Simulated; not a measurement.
# What a change of settings does to a run on TiBr₂

The cell is COD entry 1535971, as deposited and not checked against the literature; nothing was relaxed. Its inner coordinates are ideal values, not refined ones.

First run: DFT, PBE, PAW with the program's default frozen-core files, scalar-relativistic.

Command: `dft run input.yaml --threads 1 --pin off --max-ram 4096MiB --backend cpu --events-out ev --progress --plain --runs-dir out` The run took 26 s on 1 thread of Arm Neoverse V2 (shared host), peak memory 0.44 GiB.

```yaml
crystal:
  lattice:
    - [3.6290016496, 0.0, 0.0]
    - [-1.8145008248, 3.142807619, 0.0]
    - [0.0, 0.0, 6.492]
  atoms:
    - { symbol: Ti, position: [0.0, 0.0, 0.0] }
    - { symbol: Br, position: [0.3333333333, 0.6666666667, 0.25] }
    - { symbol: Br, position: [0.6666666667, 0.3333333333, 0.75] }
kpoints:
  mp_grid: { grid: [12, 12, 6] }
  band_path:
    path:
      - [0.0, 0.0, 0.0]
      - [0.5, 0.0, 0.0]
      - [0.3333333333, 0.3333333333, 0.0]
      - [0.0, 0.0, 0.0]
      - [0.0, 0.0, 0.5]
      - [0.5, 0.0, 0.5]
      - [0.3333333333, 0.3333333333, 0.5]
      - [0.0, 0.0, 0.5]
      - [0.5, 0.0, 0.5]
    npoints: 14
scf:
  occupations: { method: fermi_dirac, width: 0.05 }
hamiltonian:
  xc: pbe
  pseudopotentials: { kind: paw }
output:
  forces: true
  stress: true
  eigenvalues: true
  efg: { contact_densities: true }
  populations: true
  bader: true
  dos: { projected: true, de: 0.2, e_range: [-14, 8] }
  write_density: true
  write_potential: true
  elf: true
  volumetric_format: npy
```

Result: converged; pressure -0.96 GPa; largest force 0.113 eV/Å; no gap on the k mesh; 7 SCF iterations.

The input is then changed:

```diff
@@ -9,5 +9,5 @@
     - { symbol: Br, position: [0.6666666667, 0.3333333333, 0.75] }
 kpoints:
-  mp_grid: { grid: [12, 12, 6] }
+  mp_grid: { grid: [8, 8, 4] }
   band_path:
     path:
@@ -24,4 +24,5 @@
 scf:
   occupations: { method: fermi_dirac, width: 0.05 }
+  eigensolver: { kind: davidson }
 hamiltonian:
   xc: pbe
@@ -33,9 +34,3 @@
   efg: { contact_densities: true }
   populations: true
-  bader: true
-  dos: { projected: true, de: 0.2, e_range: [-14, 8] }
-  write_density: true
-  write_potential: true
-  elf: true
-  volumetric_format: npy
```

**Question.** Predict the outcome of the changed run.

**Answer.** It converged; energy at zero smearing +1.7 meV/atom from the first run; pressure -0.93 GPa; largest force 0.108 eV/Å; no gap on the k mesh; 7 SCF iterations.

The results part of its log:

```
SCF 1 converged in 7 iterations: F = -8069.086254 eV  dr2 = 2.43e-8
  Residual-converged pass: ⟨swp⟩=4.1  Hψ=1622  notcnv=0  max |occ|·‖R‖ = 6.4e-6 eV (tolerance 6.7e-6 eV)  dr2=2.30e-8  dr2_onsite=3.64e-9  max |Δocc| = 8.6e-9
  greatest PAW one-centre occupation: 0.999 electrons in one spin orbital (limit 2), on the Ti atom at site 0 (counted from 0), in its partial waves of l = 0
NSCF: frozen V_eff on 113 k-points
SCF converged after 7 iterations
Free energy (F): -8069.086254 eV
Harris-Foulkes:  -8069.086254 eV  (|F-HF|=5.66e-9)
Internal energy: -8069.056679 eV  (E = F + TS)
E sigma→0 (E₀):  -8069.071466 eV
Entropy (-TS):   -0.029575 eV (-9.858 meV/atom)
Fermi energy:    8.077355 eV
--- Per-component energies (eV) ---
  E_band       = -240.666981
  E_kinetic    = 538.763338
  E_local      = -1879.589888  (includes V_loc(G=0)·N_el)
  E_nonlocal   = 151.304941
  E_hartree    = 736.292001
  E_xc         = -625.760680
  E_vxc        = -328.326699  (∫ρ·V_xc dr)
  E_paw        = -5541.995141  (= ΣΔE_a)
  E_vpaw       = -195.398101  (= ΣTr[D̂ρ^β])
  E_aug_tail   = 0.000129  (compensation charges beyond the density's cutoff)
  E_ewald      = -1448.071377
  E_smearing   = -0.029575  (= −TS)
  E_closure    = 0.000000  (closes the sum)
  Σ components = -8069.086254   (vs F -8069.086254, Δ=0.00e0)
--- Forces (eV/Å), atoms counted from 1 ---
  atom   1  Ti     0.00000000    -0.00000000     0.00000000
  atom   2  Br     0.00000000     0.00000000    -0.10836851
  atom   3  Br     0.00000000    -0.00000000     0.10836851
  max |Σ_I F_I| component: 2.31e-18 eV/Å
--- Stress (GPa, compression-positive) ---
       -1.850858       0.000000       0.000000
        0.000000      -1.850858      -0.000000
        0.000000      -0.000000       0.906132
  P = ⅓ Tr σ = -0.9319 GPa (-9.319 kbar)
--- PAW observables at the nuclei: V_zz in 10²¹ V/m², potentials from the cell's mean, atoms counted from 1 ---
  atom   1  Ti V_zz =    -1.430507   η = 0.0000   by run symmetry: allowed
            electrostatic potential = -2525.841500 V   contact ρ = 56776.381396 e/Å³
  atom   2  Br V_zz =    +1.915679   η = 0.0000   by run symmetry: allowed
            electrostatic potential = -4907.826942 V   contact ρ = 293242.291009 e/Å³
  atom   3  Br V_zz =    +1.915679   η = 0.0000   by run symmetry: allowed
            electrostatic potential = -4907.826942 V   contact ρ = 293242.291009 e/Å³
--- Band table (eV; the first three rows and the last of 35) ---
  k-point 0: bands = ["-49.7374", "-26.0235", "-26.0235", "-26.0000", "-9.4170", "-8.7984", "0.9442", "3.7044", "3.7044", "4.3044", "4.8596", "4.8596", "7.8491", "7.9863", "7.9863", "9.3844", "9.3844"]
  k-point 1: bands = ["-49.7374", "-26.0235", "-26.0235", "-26.0000", "-9.3527", "-8.8780", "1.2626", "3.6656", "3.7301", "3.7301", "4.8136", "4.8136", "7.9816", "7.9816", "7.9861", "9.4403", "9.4403"]
  k-point 2: bands = ["-49.7374", "-26.0235", "-26.0235", "-26.0000", "-9.2548", "-8.9910", "1.8097", "2.8607", "3.7579", "3.7579", "4.7660", "4.7660", "7.9769", "7.9769", "8.0631", "9.4967", "9.4967"]
  k-point 34: bands = ["-49.7317", "-26.0795", "-26.0608", "-25.9826", "-8.5485", "-8.5136", "1.5723", "1.7943", "2.4280", "2.7077", "3.2418", "3.3439", "8.0401", "8.6035", "8.7564", "9.6776", "10.0636"]
--- Löwdin populations: 3 sites ---
  site symbol       q [e]
     0     Ti     11.4836
     1     Br      7.1732
     2     Br      7.1732
  spilling = 0.006542 (of n_electrons = 26.000000)
```
